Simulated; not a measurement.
**Calculated 17O NMR of the central transition for AlH3O3**

Cell: a Materials Project structure (computed, not necessarily an observed phase), taken as it stands.

```cif
data_AlH3O3
_symmetry_space_group_name_H-M 'P-1'
_symmetry_Int_Tables_number 2
_cell_length_a 5.0396
_cell_length_b 5.0941
_cell_length_c 5.3596
_cell_angle_alpha 105.960
_cell_angle_beta 98.894
_cell_angle_gamma 119.003
loop_
_atom_site_label
_atom_site_type_symbol
_atom_site_symmetry_multiplicity
_atom_site_Wyckoff_symbol
_atom_site_fract_x
_atom_site_fract_y
_atom_site_fract_z
Al Al 2 i 0.1715 0.3340 0.0022
H3 H 2 i 0.5860 0.9139 0.7978
H4 H 2 i 0.0891 0.6309 0.4068
H7 H 2 i 0.6627 0.7820 0.4141
O9 O 2 i 0.2261 0.0965 0.2102
O10 O 2 i 0.0418 0.5243 0.7841
O12 O 2 i 0.4151 0.2666 0.7844
```

One atom of each set is listed.

The numbers come from a DFT calculation (r2SCAN, plane waves and PAW, scalar-relativistic, 500 eV cutoff, Γ-centred 6×6×5 k-points, Fermi–Dirac smearing 0.02 eV).

17O has I = 5/2 and Q = -25.58 mb (Pyykkö 2018); at 23.5 T its Larmor frequency is ν₀ = 135.7 MHz. Only the quadrupole interaction is simulated: positions count from each site's isotropic chemical shift, and J coupling is left out, as are shift anisotropy and dipolar coupling, which fast spinning averages.

**Question.** Give C_Q, η, the quadrupolar product P_Q = |C_Q|(1 + η²/3)^½, the second-order isotropic shift and the breadth of the pattern (fast magic-angle spinning) for each O site.

**Answer.** 

| site | first shell | C_Q (MHz) | η | P_Q (MHz) | δ_QIS (ppm) | breadth (kHz) |
| --- | --- | --- | --- | --- | --- | --- |
| O9 | 1 H at 0.98 Å, 2 Al at 1.94 Å; also 1 H at 1.84 Å | -7.20 | 0.29 | 7.30 | -17.3 | 5.39 |
| O10 | 1 H at 0.97 Å, 2 Al at 1.92–1.93 Å | -7.90 | 0.40 | 8.11 | -21.5 | 6.74 |
| O12 | 1 H at 0.99 Å, 2 Al at 1.90–1.91 Å | -6.75 | 0.50 | 7.02 | -16.1 | 5.06 |

δ_QIS = −(ν_Q²/30ν₀²)[I(I+1) − 3/4](1 + η²/3) × 10⁶ ppm with ν_Q = 3|C_Q|/[2I(2I−1)]; it falls as 1/B₀² in ppm, and the breadth as 1/B₀ in kHz.

At O9, O10 and O12 V_zz points along its shortest bond, to H (within 6°) in each case.

At this cell the r2SCAN pressure is -5 GPa, so with r2SCAN the cell would shrink if it were relaxed. The entry's cell may itself be off. The largest force is 0.5 eV/Å, so the atoms aren't at the calculated equilibrium and relaxing them would move these values.

The run behind this (14 atoms in its input) needed 63 s of wall time on one thread of Arm Neoverse V1. The command was `dft run input.yaml --threads 1 --pin off --max-ram 2560MiB --backend cpu --events-out ev --progress --plain --runs-dir out`. The host was shared, and the program was a development build.
